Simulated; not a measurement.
## An input for MgCr2O4

MgCr2O4 is taken as an experimental structure (space group Fd-3m), 14 atoms in the cell. Source: COD entry 9006238, which need not be the ambient phase.

All numbers below come from DFT, PBE+U, PAW, plane waves, scalar-relativistic.

```yaml
crystal:
  lattice:
    - [0.0, 4.16705, 4.16705]
    - [4.16705, 0.0, 4.16705]
    - [4.16705, 4.16705, 0.0]
  atoms:
    - { symbol: Mg, position: [0.75, 0.75, 0.75] }
    - { symbol: Mg, position: [0.5, 0.5, 0.5] }
    - { symbol: Cr, position: [0.125, 0.125, 0.125], spin: 3.0 }
    - { symbol: Cr, position: [0.625, 0.125, 0.125], spin: 3.0 }
    - { symbol: Cr, position: [0.125, 0.125, 0.625], spin: 3.0 }
    - { symbol: Cr, position: [0.125, 0.625, 0.125], spin: 3.0 }
    - { symbol: O, position: [0.8867, 0.8867, 0.8867] }
    - { symbol: O, position: [0.9101, 0.3633, 0.3633] }
    - { symbol: O, position: [0.8867, 0.8867, 0.3399] }
    - { symbol: O, position: [0.3633, 0.9101, 0.3633] }
    - { symbol: O, position: [0.3399, 0.8867, 0.8867] }
    - { symbol: O, position: [0.3633, 0.3633, 0.3633] }
    - { symbol: O, position: [0.8867, 0.3399, 0.8867] }
    - { symbol: O, position: [0.3633, 0.3633, 0.9101] }
magnetization:
  spin_polarized: true
hamiltonian:
  xc: pbe
  pseudopotentials: { kind: paw }
  hubbard: { sites: [{ species: Cr, l: d, u_eff: 2.4 }] }
basis:
  ecutwfc: 420
kpoints:
  mp_grid: { grid: [3, 3, 3] }
scf:
  occupations: { method: fermi_dirac, width: 0.02 }
  lower_state_search: "off"
  n_extra_bands: 2
  max_iter: 100
output:
  forces: true
  stress: true
```

A semilocal functional without U tends to delocalise d and f electrons, and can give a metal where the real compound is an insulator. Gaps of semilocal functionals run low against measured ones. Only one magnetic start was run, with no search, so the state need not be the lowest.

The run was started with:
```sh
dft run input.yaml --threads 2 --pin off --max-ram 5120MiB --backend cpu --events-out ev --progress --plain --runs-dir out
```

Machine: 2 threads of Intel(R) Xeon(R) Platinum 8259CL CPU @ 2.50GHz (Skylake/Cascade Lake), on a shared host.

Q: Does the program run this input?

A: No, it refuses it: inconsistent input (scf.n_extra_bands): n_bands = 64 cannot host the net starting moment |Σ_I m_I| = 12.0000 μB: with N_el = 124 the majority spin channel must hold (N_el + |M|)/2 = 68.0000 electrons at no more than one per band — at least 68 bands (64 bands cap the reachable moment at 2·n_bands − N_el = 4.0000 μB) [...]

Q: What has to change?

A: The setting at fault is “2 bands beyond the filled ones”: with Fermi–Dirac smearing of 0.02 eV and the automatic number of bands the same cell converges in 11 iterations, ferromagnetic, site moments Cr3 2.46, Cr4 2.46, Cr5 2.46, Cr6 2.46 μB, total 12.00 μB per cell, a gap of 2.72 eV on the k-mesh. Changes that cure it: 12 bands beyond the filled ones (11 iterations).
